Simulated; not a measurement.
Space group Immm (No. 71). a = 2.745 Å, b = 3.933 Å, c = 8.263 Å, α = 90.00°, β = 90.00°, γ = 90.00°
| atom | site | symmetry | x | y | z |
| --- | --- | --- | --- | --- | --- |
| Mo | 2a | mmm | 0.0000 | 0.0000 | 0.0000 |
| Pt | 4i | mm2 | 0.0000 | 0.0000 | 0.6634 |

Equation of state of this MoPt₂ structure (not necessarily the ground state), with shape and atoms relaxed at each volume where symmetry leaves them free. It has no gap at any of these volumes. Level of theory: DFT PBEsol, scalar-relativistic, plane waves, PAW.

Cutoff 420 eV; k points 18×18×18 on the computed 3-atom cell (Γ-centred); Gaussian smearing, width 0.10 eV; no spin polarisation.

```tsv
V (Å³/atom)	E − E(largest V) (meV/atom)	P (GPa)
13.529	92.47	36.30
13.975	12.01	21.99
14.421	-31.97	10.01
14.867	-45.42	0.00
15.313	-33.35	-8.37
15.759	0.00	-15.34
```

Question: Fit a third-order Birch–Murnaghan equation to E(V).

Answer: V0 = 14.87 Å³/atom, B0 = 305 GPa, B0' = 5.0.

Spin-orbit coupling is left out, which matters for the bands of heavy elements.

Cost: 6 of the runs behind this (inputs of 3 atoms) took 80 s to 3.8 min of wall time each (median 2.8 min), on 1 to 2 threads of Arm Neoverse V2 or Intel Xeon 6975P-C (Granite Rapids). The hosts were shared, so the times are rough. The program was a development build.
